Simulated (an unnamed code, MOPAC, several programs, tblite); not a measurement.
Energy against volume for LuVO₄ (I4_1/a) from a database structure, at fixed shape and fractional coordinates, computed by several methods (PBE and r2SCAN, where shown, with plane waves in the unnamed code); the cell shown is that of r2SCAN. With free coordinates or axes held, a curve is too stiff, and on another method's shape its minimum isn't the method's own volume. Space group I4_1/a (No. 88), tetragonal; conventional cell a = 4.969 Å, c = 10.992 Å, 11.31 Å³ an atom. Around Lu lie 8 O at 2.30–2.34 Å; around V lie 4 O at 1.72 Å; around O lie 1 V at 1.72 Å and 2 Lu at 2.30–2.34 Å. Spin-unpolarised throughout; all numbers are computed. Energies count from each curve's lowest point; fits are third-order Birch-Murnaghan.

```
Lu V O
1.0
    -2.48463    2.48463    5.49607
     2.48463   -2.48463    5.49607
     2.48463    2.48463   -5.49607
Lu V O
2 2 8
Direct
  0.50000 0.50000 0.00000
  0.25000 0.75000 0.50000
  0.00000 0.00000 0.00000
  0.75000 0.25000 0.50000
  0.93087 0.82510 0.59370
  0.57510 0.48140 0.39424
  0.08716 0.18087 0.60576
  0.23140 0.33716 0.40630
  0.51860 0.91284 0.09370
  0.66284 0.06913 0.89424
  0.17490 0.76860 0.10576
  0.81913 0.42490 0.90630
```

PBE, on the shape of its own relaxed cell:

| V (Å³/atom) | E (meV/atom) |
| --- | --- |
| 10.956 | 28.34 |
| 11.306 | 6.71 |
| 11.656 | 0.00 |
| 12.005 | 6.01 |
| 12.355 | 22.93 |

V₀ = 11.66 Å³ an atom and B₀ = 194 GPa.

PM7 (MOPAC), on the shape of the cell shown, as a cluster of 96 atoms at the zone centre:
```tsv
V (Å³/atom)	E (meV/atom)
9.953	1000.85
10.631	532.66
11.310	240.34
11.988	69.16
12.667	0.00
```
The lowest point is an end point, so the minimum isn't bracketed.

Question: r2SCAN, on the shape of its own relaxed cell, gives
```tsv
V (Å³/atom)	E (meV/atom)
10.631	30.69
10.970	7.30
11.310	0.00
11.649	6.48
11.988	24.76
```
What equilibrium volume and bulk modulus follow?

Answer: V₀ = 11.31 Å³ an atom and B₀ = 216 GPa.

Question: GFN1-xTB (tblite), on the shape of the cell shown, as a cluster of 96 atoms at the zone centre, gives
```csv
V (Å³/atom),E (meV/atom)
9.953,33.94
10.631,2.38
11.310,0.00
11.988,20.61
12.667,59.43
```
What equilibrium volume and bulk modulus follow?

Answer: V₀ = 11.03 Å³ an atom and B₀ = 97 GPa.

light PBE (260 eV, its own mesh), on the shape of the cell shown:

| V (Å³/atom) | E (meV/atom) |
| --- | --- |
| 10.405 | 99.87 |
| 10.857 | 33.76 |
| 11.310 | 3.09 |
| 11.762 | 0.00 |
| 12.215 | 28.27 |
| 12.667 | 56.12 |

The points scatter about a smooth fit, as a low cutoff and a light mesh can make them, so no fit is quoted.

Wall times, where recorded: PBE single point in the unnamed code (11 runs, 12 atoms), 3.1 to 16 s each on 2 threads; r2SCAN single point in the unnamed code (5 runs, 12 atoms), 28 to 34 s each on 2 threads. They ran on Arm Neoverse V1. Each time covers all that its run computed. The hosts were shared with other jobs. The unnamed code was a development build.
